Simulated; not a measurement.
# SrNbNO2: normal modes, part 2 of 3

This session takes SrNbNO2 and sets out to relax the cell and compute the harmonic modes.

DFT PBE, scalar-relativistic, plane waves, PAW.

### 3 Relaxing cell and atoms

The input, input.yaml:

```yaml
crystal:
  lattice:
    - [4.083866, 0.0, 0.0]
    - [0.0, 4.083866, 0.0]
    - [0.0, 0.0, 4.108587]
  atoms:
    - { symbol: Sr, position: [0.0, 0.0, 0.0] }
    - { symbol: Nb, position: [0.5, 0.5, 0.5] }
    - { symbol: "N", position: [0.5, 0.5, 0.0] }
    - { symbol: O, position: [0.5, 0.0, 0.5] }
    - { symbol: O, position: [0.0, 0.5, 0.5] }
basis:
  ecutwfc: 420
kpoints:
  mp_grid: { grid: [10, 10, 10] }
hamiltonian:
  xc: pbe
scf:
  occupations: { method: gaussian, width: 0.1 }
output:
  forces: true
  stress: true
  eigenvalues: true
relax:
  adjacent_minimum: "off"
  f_tol: 0.005
  max_steps: 80
  cell: { stress_tol: 0.05 }
```

Launch:

```bash
$ dft run input.yaml --threads 1 --pin off --max-ram 2560MiB --backend cpu --events-out ev --progress --plain --runs-dir out
```

Output:

```text
Warning: RAYON_NUM_THREADS=1 ignored (pool sized by the plan → 1); use --threads N
Engine: dft, aarch64-unknown-linux-gnu
Pseudopotentials: kind: paw
Pseudopotential: Sr, paw, valence charge 10, recommended cutoff 420 eV (normal), Sr.paw
Pseudopotential: Nb, paw, valence charge 13, recommended cutoff 420 eV (normal), Nb.paw
Pseudopotential: N, paw, valence charge 5, recommended cutoff 420 eV (normal), N.paw
Pseudopotential: O, paw, valence charge 6, recommended cutoff 420 eV (normal), O.paw
Functional definition: PBE
  parameter kappa = 0.804
  parameter beta = 0.06672455060314922
  exchange = pbe_x(kappa = kappa, mu = beta*pi^2/3)
  correlation = pbe_c(beta = beta)
Crystal: 5 atoms, lattice volume = 68.523 Å³
Basis set: ecut = 420 eV, 1357 PW (Γ), exchange–correlation on 60×60×60 points (8 copies of the dense FFT grid, shifted against one another)
Bands: 25, of which v1, the nominal top of the filled ones, is band 20 counted from 1 (19 counted from 0)
Symmetry: 16 space group operations
Space group: P4/mmm (ITA 123), of the structure as read, at distance tolerance 4.1e-5 Å
k-points: 126 of 1000
Non-local potential: Sr, projectors of the file, l = 0: 3, l = 1: 2, l = 2: 2
Non-local potential: Nb, projectors of the file, l = 0: 3, l = 1: 2, l = 2: 2, l = 3: 1
Non-local potential: N, projectors of the file, l = 0: 2, l = 1: 2, l = 2: 1
Non-local potential: O, projectors of the file, l = 0: 2, l = 1: 2, l = 2: 1
PAW form: soft (Blöchl's): semilocal exchange-correlation on the pseudo side does not see the compensation charge
PAW one-centre angular grid: Sr, 110 points (default); XC on 64 Gauss nodes
PAW one-centre angular grid: Nb, 590 points (default); XC on 64 Gauss nodes
PAW one-centre angular grid: N, 110 points (default); XC on 64 Gauss nodes
PAW one-centre angular grid: O, 110 points (default); XC on 64 Gauss nodes
Initial density: superposition of atomic densities (neutral atoms: chi_scale 0, normalization atom), corrected by the library's trained network
Initial wavefunctions: pseudopotential atomic-orbital guess
Functional: x = pbe(κ = 0.804, μ = 0.2195149727645171), c = pbe(β = 0.06672455060314922)
SCF iter   1: F=—  HF=-9621.451414 eV  |F-HF|=—  |Δ(HF+E_count)|=         —  Δρ=6.45e-3  dr2=4.07e-2  ethr=1.77e-3  ⟨swp⟩=7.3  Hψ=16820  notcnv=0
preconditioner: auto → Resta (q_TF=auto, 2.494 Å⁻¹)  ε∞=5.0  [insulator: Δε(μ)=0.169 eV  Ē_g=12.284 eV  σ=0.100 eV  W_gap=0.76  n_scr=18 (ndim 8)  ℏωp=24.6 eV  f_vac=0.001  D(μ)=0.02/eV (n_scr^D=0)  ε∞_Penn≈5.0]
SCF iter   2: F=—  HF=-9621.446843 eV  |F-HF|=—  |Δ(HF+E_count)|=   4.57e-3  Δρ=2.82e-3  dr2=9.20e-3  ethr=1.02e-4  ⟨swp⟩=1.3  Hψ=4259  notcnv=0  defer=1
preconditioner: auto → Kerker (q_TF=auto, 2.494 Å⁻¹)  [metal: Δε(μ)=0.074 eV  Ē_g=12.252 eV  σ=0.100 eV  W_gap=0.39  n_scr=18 (ndim 8)  ℏωp=24.6 eV  f_vac=0.001  D(μ)=0.05/eV (n_scr^D=0)]
SCF iter   3: F=—  HF=-9621.444994 eV  |F-HF|=—  |Δ(HF+E_count)|=   1.85e-3  Δρ=6.45e-4  dr2=4.15e-4  ethr=2.30e-5  ⟨swp⟩=2.1  Hψ=3923  notcnv=0  defer=1
SCF iter   4: F=—  HF=-9621.444886 eV  |F-HF|=—  |Δ(HF+E_count)|=   1.08e-4  Δρ=2.09e-4  dr2=7.22e-5  ethr=1.04e-6  ⟨swp⟩=2.1  Hψ=4338  notcnv=0  defer=1
SCF iter   5: F=—  HF=-9621.444956 eV  |F-HF|=—  |Δ(HF+E_count)|=   7.00e-5  Δρ=8.61e-5  dr2=1.12e-5  ethr=1.80e-7  ⟨swp⟩=2.4  Hψ=4561  notcnv=0  defer=1
SCF iter   6: F=—  HF=-9621.444953 eV  |F-HF|=—  |Δ(HF+E_count)|=   2.90e-6  Δρ=2.49e-5  dr2=4.74e-7  ethr=2.79e-8  ⟨swp⟩=2.0  Hψ=4526  notcnv=0  defer=1
SCF iter   7: F=-9621.444953 eV  HF=-9621.444953 eV  |F-HF|=9.78e-9  |Δ(HF+E_count)|=   9.02e-8  Δρ=5.23e-6  dr2=1.88e-8  ethr=2.50e-10  ⟨swp⟩=9.3  Hψ=15563  notcnv=0
SCF 1 converged in 7 iterations: F = -9621.444953 eV  dr2 = 1.88e-8
relax step   1: F+E_penalty+E_count = -9621.44495280 eV  Δ(F+E_penalty+E_count) = +0.000e0 eV  max|allowed force component| = 1.243e-28 eV/Å  Δτ_max = 0.0000 Å  P = -3.247 GPa  Ω = 68.523 Å³  (7 SCF iters, dr2 threshold 1.00e-7 eV, accepted)
Crystal: 5 atoms, lattice volume = 66.858 Å³
Basis set: ecut = 420 eV, 1325 PW (Γ), exchange–correlation on 60×60×60 points (8 copies of the dense FFT grid, shifted against one another)
Initial density: handed on by an earlier stage of this run
Initial wavefunctions: those handed on with the density
iter 1 solved again at ethr=4.91e-5 eV; its pass at ethr=3.10e-3 eV (dr2=1.97e-2 eV) is discarded
SCF iter   1: F=—  HF=-9621.464783 eV  |F-HF|=—  |Δ(HF+E_count)|=         —  Δρ=4.88e-3  dr2=1.98e-2  ethr=4.91e-5  ⟨swp⟩=1.0  Hψ=17440  notcnv=0
preconditioner: auto → Kerker (q_TF=auto, 2.504 Å⁻¹)  [metal: Δε(μ)=0.061 eV  Ē_g=12.395 eV  σ=0.100 eV  W_gap=0.32  n_scr=18 (ndim 8)  ℏωp=24.9 eV  f_vac=0.001  D(μ)=0.06/eV (n_scr^D=0)]
SCF iter   2: F=—  HF=-9621.461865 eV  |F-HF|=—  |Δ(HF+E_count)|=   2.92e-3  Δρ=1.97e-3  dr2=4.05e-3  ethr=4.91e-5  ⟨swp⟩=2.0  Hψ=3525  notcnv=0
preconditioner: auto → Resta (q_TF=auto, 2.504 Å⁻¹)  ε∞=5.0  [insulator: Δε(μ)=0.118 eV  Ē_g=12.384 eV  σ=0.100 eV  W_gap=0.53  n_scr=18 (ndim 8)  ℏωp=24.9 eV  f_vac=0.001  D(μ)=0.08/eV (n_scr^D=0)  ε∞_Penn≈5.0]
SCF iter   3: F=—  HF=-9621.461149 eV  |F-HF|=—  |Δ(HF+E_count)|=   7.16e-4  Δρ=5.22e-4  dr2=2.05e-4  ethr=1.01e-5  ⟨swp⟩=2.0  Hψ=4256  notcnv=0
SCF iter   4: F=—  HF=-9621.461196 eV  |F-HF|=—  |Δ(HF+E_count)|=   4.69e-5  Δρ=1.66e-4  dr2=1.66e-5  ethr=5.13e-7  ⟨swp⟩=2.2  Hψ=5009  notcnv=0
SCF iter   5: F=—  HF=-9621.461195 eV  |F-HF|=—  |Δ(HF+E_count)|=   7.22e-7  Δρ=4.71e-5  dr2=1.77e-6  ethr=4.14e-8  ⟨swp⟩=2.0  Hψ=4276  notcnv=0
SCF iter   6: F=-9621.461196 eV  HF=-9621.461196 eV  |F-HF|=2.92e-8  |Δ(HF+E_count)|=   4.52e-7  Δρ=9.55e-6  dr2=6.65e-8  ethr=1.25e-9  ⟨swp⟩=7.3  Hψ=15575  notcnv=0
SCF 2 converged in 6 iterations: F = -9621.461196 eV  dr2 = 6.65e-8
relax step   2: F+E_penalty+E_count = -9621.46119559 eV  Δ(F+E_penalty+E_count) = -1.624e-2 eV  max|allowed force component| = 1.568e-28 eV/Å  Δτ_max = 0.0000 Å  P = +1.196 GPa  Ω = 66.858 Å³  energy of the carried Pulay correction = +4.841e-3 eV  (6 SCF iters, dr2 threshold 5.00e-7 eV, accepted)
Crystal: 5 atoms, lattice volume = 67.289 Å³
Basis set: ecut = 420 eV, 1341 PW (Γ), exchange–correlation on 60×60×60 points (8 copies of the dense FFT grid, shifted against one another)
iter 1 solved again at ethr=4.48e-6 eV; its pass at ethr=3.10e-3 eV (dr2=1.79e-3 eV) is discarded
SCF iter   1: F=—  HF=-9621.461792 eV  |F-HF|=—  |Δ(HF+E_count)|=         —  Δρ=1.39e-3  dr2=1.61e-3  ethr=4.48e-6  ⟨swp⟩=2.2  Hψ=17064  notcnv=0
preconditioner: auto → Kerker (q_TF=auto, 2.502 Å⁻¹)  [metal: Δε(μ)=0.018 eV  Ē_g=12.330 eV  σ=0.100 eV  W_gap=0.10  n_scr=18 (ndim 8)  ℏωp=24.8 eV  f_vac=0.001  D(μ)=0.12/eV (n_scr^D=0)]
SCF iter   2: F=—  HF=-9621.461564 eV  |F-HF|=—  |Δ(HF+E_count)|=   2.28e-4  Δρ=5.61e-4  dr2=3.16e-4  ethr=4.03e-6  ⟨swp⟩=2.0  Hψ=3637  notcnv=0
SCF iter   3: F=—  HF=-9621.461595 eV  |F-HF|=—  |Δ(HF+E_count)|=   3.09e-5  Δρ=1.35e-4  dr2=2.24e-5  ethr=7.91e-7  ⟨swp⟩=2.0  Hψ=3710  notcnv=0
SCF iter   4: F=—  HF=-9621.461590 eV  |F-HF|=—  |Δ(HF+E_count)|=   4.45e-6  Δρ=3.78e-5  dr2=1.49e-6  ethr=5.60e-8  ⟨swp⟩=2.6  Hψ=4958  notcnv=0
iter 5 did not close the SCF: its close was put off for the readings that it lacked (scf_convergence_deferred on its scf_iter line)
SCF iter   5: F=-9621.461590 eV  HF=-9621.461590 eV  |F-HF|=7.33e-8  |Δ(HF+E_count)|=   2.57e-7  Δρ=1.68e-5  dr2=2.55e-7  ethr=3.73e-9  ⟨swp⟩=2.1  Hψ=4173  notcnv=0
SCF iter   6: F=-9621.461590 eV  HF=-9621.461590 eV  |F-HF|=1.76e-9  |Δ(HF+E_count)|=   4.12e-8  Δρ=4.64e-6  dr2=2.33e-8  ethr=6.37e-10  ⟨swp⟩=3.5  Hψ=13805  notcnv=0
SCF 3 converged in 6 iterations: F = -9621.461590 eV  dr2 = 2.33e-8
relax step   3: F+E_penalty+E_count = -9621.46159020 eV  Δ(F+E_penalty+E_count) = -3.946e-4 eV  max|allowed force component| = 1.347e-28 eV/Å  Δτ_max = 0.0000 Å  P = -0.021 GPa  Ω = 67.289 Å³  energy of the carried Pulay correction = +3.565e-3 eV  (6 SCF iters, dr2 threshold 5.00e-7 eV, accepted)
Crystal: 5 atoms, lattice volume = 67.280 Å³
iter 1 solved again at ethr=1.85e-8 eV; its pass at ethr=3.10e-3 eV (dr2=7.42e-6 eV) is discarded
SCF iter   1: F=—  HF=-9621.461571 eV  |F-HF|=—  |Δ(HF+E_count)|=         —  Δρ=1.34e-4  dr2=7.65e-6  ethr=1.85e-8  ⟨swp⟩=3.1  Hψ=18036  notcnv=0
preconditioner: auto → Kerker (q_TF=auto, 2.502 Å⁻¹)  [metal: Δε(μ)=0.093 eV  Ē_g=12.336 eV  σ=0.100 eV  W_gap=0.44  n_scr=18 (ndim 8)  ℏωp=24.8 eV  f_vac=0.001  D(μ)=0.10/eV (n_scr^D=0)]
SCF iter   2: F=—  HF=-9621.461652 eV  |F-HF|=—  |Δ(HF+E_count)|=   8.07e-5  Δρ=6.54e-5  dr2=2.15e-6  ethr=1.85e-8  ⟨swp⟩=2.0  Hψ=5408  notcnv=0
SCF iter   3: F=—  HF=-9621.461652 eV  |F-HF|=—  |Δ(HF+E_count)|=   5.12e-7  Δρ=1.41e-5  dr2=2.34e-7  ethr=5.38e-9  ⟨swp⟩=2.0  Hψ=4310  notcnv=0
iter 4 did not close the SCF: its close was put off for the readings that it lacked (scf_convergence_deferred on its scf_iter line)
SCF iter   4: F=-9621.461651 eV  HF=-9621.461651 eV  |F-HF|=1.35e-8  |Δ(HF+E_count)|=   3.19e-8  Δρ=4.90e-6  dr2=3.51e-8  ethr=5.86e-10  ⟨swp⟩=2.6  Hψ=5403  notcnv=0
iter 5 did not close the SCF: its close was put off for the readings that it lacked (scf_convergence_deferred on its scf_iter line)
SCF iter   5: F=-9621.461651 eV  HF=-9621.461651 eV  |F-HF|=6.73e-11  |Δ(HF+E_count)|=   4.56e-9  Δρ=1.48e-6  dr2=2.64e-9  ethr=8.76e-11  ⟨swp⟩=2.4  Hψ=4744  notcnv=0
SCF iter   6: F=-9621.461651 eV  HF=-9621.461651 eV  |F-HF|=1.11e-10  |Δ(HF+E_count)|=  5.91e-10  Δρ=4.89e-7  dr2=2.10e-10  ethr=6.59e-12  ⟨swp⟩=2.0  Hψ=10412  notcnv=0
SCF 4 converged in 6 iterations: F = -9621.461651 eV  dr2 = 2.10e-10
relax step   4: F+E_penalty+E_count = -9621.46165147 eV  Δ(F+E_penalty+E_count) = -6.128e-5 eV  max|allowed force component| = 1.751e-29 eV/Å  Δτ_max = 0.0000 Å  P = -0.004 GPa  Ω = 67.280 Å³  energy of the carried Pulay correction = +3.585e-3 eV  (6 SCF iters, dr2 threshold 7.86e-8 eV, accepted)
Initial wavefunctions: pseudopotential atomic-orbital guess (no wavefunctions were taken with the density)
iter 1 solved again at ethr=8.54e-7 eV; its pass at ethr=3.10e-3 eV (dr2=3.42e-4 eV) is discarded
SCF iter   1: F=—  HF=-9621.458310 eV  |F-HF|=—  |Δ(HF+E_count)|=         —  Δρ=1.24e-4  dr2=1.70e-6  ethr=8.54e-7  ⟨swp⟩=3.2  Hψ=24802  notcnv=0
preconditioner: auto → Kerker (q_TF=auto, 2.502 Å⁻¹)  [metal: Δε(μ)=0.094 eV  Ē_g=12.336 eV  σ=0.100 eV  W_gap=0.44  n_scr=18 (ndim 8)  ℏωp=24.8 eV  f_vac=0.001  D(μ)=0.10/eV (n_scr^D=0)]
SCF iter   2: F=—  HF=-9621.458389 eV  |F-HF|=—  |Δ(HF+E_count)|=   7.85e-5  Δρ=5.88e-5  dr2=3.04e-7  ethr=4.24e-9  ⟨swp⟩=2.7  Hψ=5857  notcnv=0
SCF iter   3: F=—  HF=-9621.458390 eV  |F-HF|=—  |Δ(HF+E_count)|=   8.04e-7  Δρ=1.48e-5  dr2=2.70e-8  ethr=7.61e-10  ⟨swp⟩=2.0  Hψ=4981  notcnv=0
SCF iter   4: F=—  HF=-9621.458390 eV  |F-HF|=—  |Δ(HF+E_count)|=   5.42e-8  Δρ=7.61e-7  dr2=6.81e-10  ethr=6.76e-11  ⟨swp⟩=2.0  Hψ=5015  notcnv=0
SCF iter   5: F=—  HF=-9621.458390 eV  |F-HF|=—  |Δ(HF+E_count)|=  8.55e-11  Δρ=3.24e-7  dr2=1.60e-10  ethr=1.70e-12  ⟨swp⟩=2.2  Hψ=4264  notcnv=0
SCF iter   6: F=-9621.458390 eV  HF=-9621.458390 eV  |F-HF|=3.64e-12  |Δ(HF+E_count)|=  3.82e-11  Δρ=1.01e-7  dr2=9.26e-12  ethr=1.00e-12  ⟨swp⟩=5.4  Hψ=12837  notcnv=0
SCF 5 converged in 6 iterations: F = -9621.458390 eV  dr2 = 9.26e-12
relax step   5: F+E_penalty+E_count = -9621.45838968 eV  Δ(F+E_penalty+E_count) = +3.262e-3 eV  max|allowed force component| = 3.092e-29 eV/Å  Δτ_max = 0.0000 Å  P = -0.091 GPa  Ω = 67.280 Å³  stress off target by 1.18e-1 GPa  SCF on the basis re-selected at this cell (its energy is not comparable with the rows above)  (6 SCF iters)
basis re-selected at this cell: Δ(F+E_penalty+E_count) = +3.262e-3 eV, ΔP = -0.088 GPa vs the last step (what re-selecting the basis moved, of the pressure what is left beyond the Pulay correction that the steps carried, after the strain that the cell walked since its last selection, with what the two solves' SCF thresholds leave and, on support functions, any second-order correction that the steps lacked; it is no measure of the basis error at this ecutwfc). This SCF's stress stands 1.18e-1 GPa from its target on what of the cell is left free (relax.cell.stress_tol is 5.00e-2 GPa) and its largest allowed force component is 3.09e-29 eV/Å (relax.f_tol is 5.00e-3 eV/Å): not within both, so this SCF does not close the relaxation
Crystal: 5 atoms, lattice volume = 67.247 Å³
iter 1 solved again at ethr=1.84e-8 eV; its pass at ethr=3.10e-3 eV (dr2=7.35e-6 eV) is discarded
SCF iter   1: F=—  HF=-9621.458422 eV  |F-HF|=—  |Δ(HF+E_count)|=         —  Δρ=9.48e-5  dr2=6.71e-6  ethr=1.84e-8  ⟨swp⟩=2.1  Hψ=16920  notcnv=0
preconditioner: auto → Kerker (q_TF=auto, 2.502 Å⁻¹)  [metal: Δε(μ)=0.096 eV  Ē_g=12.340 eV  σ=0.100 eV  W_gap=0.45  n_scr=18 (ndim 8)  ℏωp=24.8 eV  f_vac=0.001  D(μ)=0.10/eV (n_scr^D=0)]
SCF iter   2: F=—  HF=-9621.458499 eV  |F-HF|=—  |Δ(HF+E_count)|=   7.72e-5  Δρ=4.69e-5  dr2=2.16e-6  ethr=1.68e-8  ⟨swp⟩=2.0  Hψ=5267  notcnv=0
SCF iter   3: F=—  HF=-9621.458499 eV  |F-HF|=—  |Δ(HF+E_count)|=   3.93e-7  Δρ=1.09e-5  dr2=1.77e-7  ethr=5.39e-9  ⟨swp⟩=2.0  Hψ=3665  notcnv=0
iter 4 did not close the SCF: its close was put off for the readings that it lacked (scf_convergence_deferred on its scf_iter line)
SCF iter   4: F=-9621.458499 eV  HF=-9621.458499 eV  |F-HF|=1.76e-8  |Δ(HF+E_count)|=   4.16e-8  Δρ=4.32e-6  dr2=3.41e-8  ethr=4.44e-10  ⟨swp⟩=2.6  Hψ=5035  notcnv=0
iter 5 did not close the SCF: its close was put off for the readings that it lacked (scf_convergence_deferred on its scf_iter line)
SCF iter   5: F=-9621.458499 eV  HF=-9621.458499 eV  |F-HF|=2.87e-10  |Δ(HF+E_count)|=   6.41e-9  Δρ=1.73e-6  dr2=3.12e-9  ethr=8.53e-11  ⟨swp⟩=2.4  Hψ=4920  notcnv=0
SCF iter   6: F=-9621.458499 eV  HF=-9621.458499 eV  |F-HF|=6.00e-11  |Δ(HF+E_count)|=  4.29e-10  Δρ=5.55e-7  dr2=3.17e-10  ethr=7.80e-12  ⟨swp⟩=2.7  Hψ=10515  notcnv=0
SCF 6 converged in 6 iterations: F = -9621.458499 eV  dr2 = 3.17e-10
relax step   6: F+E_penalty+E_count = -9621.45849892 eV  Δ(F+E_penalty+E_count) = -1.092e-4 eV  max|allowed force component| = 3.258e-29 eV/Å  Δτ_max = 0.0000 Å  P = -0.001 GPa  Ω = 67.247 Å³  energy of the carried Pulay correction = +9.621e-5 eV  (6 SCF iters, dr2 threshold 3.46e-8 eV, accepted)
iter 1 solved again at ethr=8.60e-7 eV; its pass at ethr=3.10e-3 eV (dr2=3.44e-4 eV) is discarded
SCF iter   1: F=—  HF=-9621.458353 eV  |F-HF|=—  |Δ(HF+E_count)|=         —  Δρ=1.41e-5  dr2=5.08e-8  ethr=8.60e-7  ⟨swp⟩=3.2  Hψ=24788  notcnv=0
eigensolver tolerance schedule: the retry pair's looser diagonalisation over-reported the residual by 6775.04 of it (diagonalisation noise at an unbounded share of the residual, at the tolerance the schedule requests for it); recorded, not acted on — ethr = c·dr2/N_el stays at c = 1.0e-1
preconditioner: auto → Kerker (q_TF=auto, 2.502 Å⁻¹)  [metal: Δε(μ)=0.094 eV  Ē_g=12.339 eV  σ=0.100 eV  W_gap=0.44  n_scr=18 (ndim 8)  ℏωp=24.8 eV  f_vac=0.001  D(μ)=0.10/eV (n_scr^D=0)]
SCF iter   2: F=—  HF=-9621.458428 eV  |F-HF|=—  |Δ(HF+E_count)|=   7.56e-5  Δρ=5.80e-6  dr2=9.70e-9  ethr=1.27e-10  ⟨swp⟩=4.0  Hψ=8749  notcnv=0
SCF iter   3: F=—  HF=-9621.458428 eV  |F-HF|=—  |Δ(HF+E_count)|=   1.06e-9  Δρ=3.97e-6  dr2=4.17e-9  ethr=2.43e-11  ⟨swp⟩=1.0  Hψ=3154  notcnv=0
SCF iter   4: F=—  HF=-9621.458428 eV  |F-HF|=—  |Δ(HF+E_count)|=  9.75e-10  Δρ=1.07e-6  dr2=2.23e-10  ethr=1.04e-11  ⟨swp⟩=2.5  Hψ=5408  notcnv=0
SCF iter   5: F=—  HF=-9621.458428 eV  |F-HF|=—  |Δ(HF+E_count)|=  1.06e-10  Δρ=4.96e-7  dr2=5.81e-11  ethr=1.00e-12  ⟨swp⟩=1.0  Hψ=3150  notcnv=0
SCF iter   6: F=-9621.458428 eV  HF=-9621.458428 eV  |F-HF|=7.28e-12  |Δ(HF+E_count)|=  2.18e-11  Δρ=3.49e-7  dr2=3.81e-11  ethr=1.00e-12  ⟨swp⟩=4.6  Hψ=11190  notcnv=0
SCF 7 converged in 6 iterations: F = -9621.458428 eV  dr2 = 3.81e-11
relax step   7: F+E_penalty+E_count = -9621.45842814 eV  Δ(F+E_penalty+E_count) = +7.078e-5 eV  max|allowed force component| = 2.800e-29 eV/Å  Δτ_max = 0.0000 Å  P = -0.003 GPa  Ω = 67.247 Å³  stress off target by 2.96e-3 GPa  SCF on the basis re-selected at this cell (its energy is not comparable with the rows above)  (6 SCF iters)
basis re-selected at this cell: Δ(F+E_penalty+E_count) = +7.078e-5 eV, ΔP = -0.001 GPa vs the last step (what re-selecting the basis moved, of the pressure what is left beyond the Pulay correction that the steps carried, after the strain that the cell walked since its last selection, with what the two solves' SCF thresholds leave and, on support functions, any second-order correction that the steps lacked; it is no measure of the basis error at this ecutwfc). This SCF's stress stands 2.96e-3 GPa from its target on what of the cell is left free (relax.cell.stress_tol is 5.00e-2 GPa) and its largest allowed force component is 2.80e-29 eV/Å (relax.f_tol is 5.00e-3 eV/Å): within both
SCF converged after 6 iterations
Free energy (F): -9621.458428 eV
Harris-Foulkes:  -9621.458428 eV  (|F-HF|=7.28e-12)
Internal energy: -9621.457920 eV  (E = F + TS)
E sigma→0 (E₀):  -9621.458174 eV
Entropy (-TS):   -0.000508 eV (-0.102 meV/atom)
Fermi energy:    11.421162 eV
--- Per-component energies (eV) ---
  E_band       = -175.972496
  E_kinetic    = 1120.439222
  E_local      = -2326.269681  (includes V_loc(G=0)·N_el)
  E_nonlocal   = 457.517138
  E_hartree    = 725.257996
  E_xc         = -558.550857
  E_vxc        = -642.249352  (∫ρ·V_xc dr)
  E_paw        = -6209.161583  (= ΣΔE_a)
  E_vpaw       = -235.930826  (= ΣTr[D̂ρ^β])
  E_aug_tail   = 0.004995  (compensation charges beyond the density's cutoff)
  E_ewald      = -2830.695150
  E_smearing   = -0.000508  (= −TS)
  E_closure    = 0.000000  (closes the sum)
  Σ components = -9621.458428   (vs F -9621.458428, Δ=0.00e0)
--- Forces (eV/Å), atoms counted from 1 ---
  atom   1  Sr    -0.00000000     0.00000000     0.00000000
  atom   2  Nb     0.00000000     0.00000000     0.00000000
  atom   3  N      0.00000000     0.00000000     0.00000000
  atom   4  O      0.00000000     0.00000000     0.00000000
  atom   5  O      0.00000000     0.00000000     0.00000000
  max |Σ_I F_I| component: 8.09e-29 eV/Å
--- Stress (GPa, compression-positive) ---
       -0.002958       0.000000       0.000000
        0.000000      -0.002958       0.000000
        0.000000       0.000000      -0.002222
  P = ⅓ Tr σ = -0.0027 GPa (-0.027 kbar)
--- Band table (eV; the first three rows and the last of 126) ---
  k-point 0: bands = ["-44.3835", "-22.9749", "-20.6008", "-20.6008", "-20.2734", "-7.4172", "-7.0569", "-5.0449", "-4.9215", "-4.9215", "-1.6742", "7.4247", "7.4247", "7.7079", "8.4256", "8.6815", "8.6815", "10.8543", "10.8543", "11.4331", "11.4610", "11.5868", "11.5868", "14.8815", "15.1221"]
  k-point 1: bands = ["-44.3834", "-22.9741", "-20.6004", "-20.6004", "-20.2784", "-7.4502", "-7.0547", "-5.0084", "-4.9192", "-4.9192", "-1.5789", "7.4049", "7.4049", "7.6357", "8.3629", "8.6688", "8.6688", "10.3191", "10.3191", "10.8855", "11.4512", "12.2460", "12.2460", "15.0695", "15.2008"]
  k-point 2: bands = ["-44.3832", "-22.9720", "-20.5994", "-20.5994", "-20.2915", "-7.5325", "-7.0490", "-4.9164", "-4.9131", "-4.9131", "-1.3141", "7.3519", "7.3519", "7.4478", "8.2072", "8.6402", "8.6402", "9.6811", "9.6811", "9.7096", "11.4997", "13.2326", "13.2326", "15.2596", "15.6004"]
  k-point 125: bands = ["-44.3789", "-22.9408", "-20.7222", "-20.7222", "-20.3210", "-6.2113", "-6.2113", "-5.2228", "-5.1081", "-5.1081", "-0.3326", "4.6908", "5.0273", "5.5844", "6.2901", "6.2901", "6.8846", "9.3585", "11.0380", "11.0380", "15.1184", "15.8401", "15.8401", "16.2273", "16.2273"]
--- Relaxed structure (5 steps of the walk, 5 accepted, 2 SCFs on fresh bases) ---
  F+E_penalty+E_count = -9621.45842814 eV   max|allowed force component| = 2.800e-29 eV/Å   (the final SCF, on the basis selected at the relaxed cell)
  cell:  # Å, volume = 67.2465 Å³
    - [4.053900117408756, 0.0, 0.0]
    - [0.0, 4.053900117408756, 0.0]
    - [0.0, 0.0, 4.09188672143156]
  atoms:
    - { symbol: Sr, position: [-2.26365204215154e-34, 8.842807157774402e-37, 0.0] }
    - { symbol: Nb, position: [0.5, 0.5, 0.5] }
    - { symbol: N, position: [0.5, 0.5, 0.0] }
    - { symbol: O, position: [0.5, -2.0633666449316245e-36, 0.5] }
    - { symbol: O, position: [8.017114193962912e-35, 0.5, 0.5] }
```

It took 98 s on 1 thread of Arm Neoverse V1, shared host; peak memory 0.47 GiB.

Step by step:

```csv
step,energy from step 1 (eV/cell),largest force component (eV/Å),pressure (GPa),volume (Å³)
1,0.0000,0.0000,-3.25,68.52
2,-0.0162,0.0000,1.20,66.86
3,-0.0166,0.0000,-0.02,67.29
4,-0.0167,0.0000,0.00,67.28
5,-0.0134,0.0000,-0.09,67.28
6,-0.0135,0.0000,0.00,67.25
7,-0.0135,0.0000,0.00,67.25
```

Step 1 is the start. Steps 5, 7 each repeat the geometry before them on a plane-wave basis chosen anew, so the energy can jump there without any move.

|  | before | after | change |
| --- | --- | --- | --- |
| a (Å) | 4.084 | 4.054 | -0.7 % |
| b (Å) | 4.084 | 4.054 | -0.7 % |
| c (Å) | 4.109 | 4.092 | -0.4 % |
| volume (Å³/atom) | 13.70 | 13.45 | -1.9 % |
| shortest distance (Å) | 2.042 | 2.027 | -0.7 % |
| space group (0.01 Å) | P4/mmm | P4/mmm | same |

Forces and stress were held to the start's 16 operations: a distortion of lower symmetry was not tested.

[end of part 2 of 3]
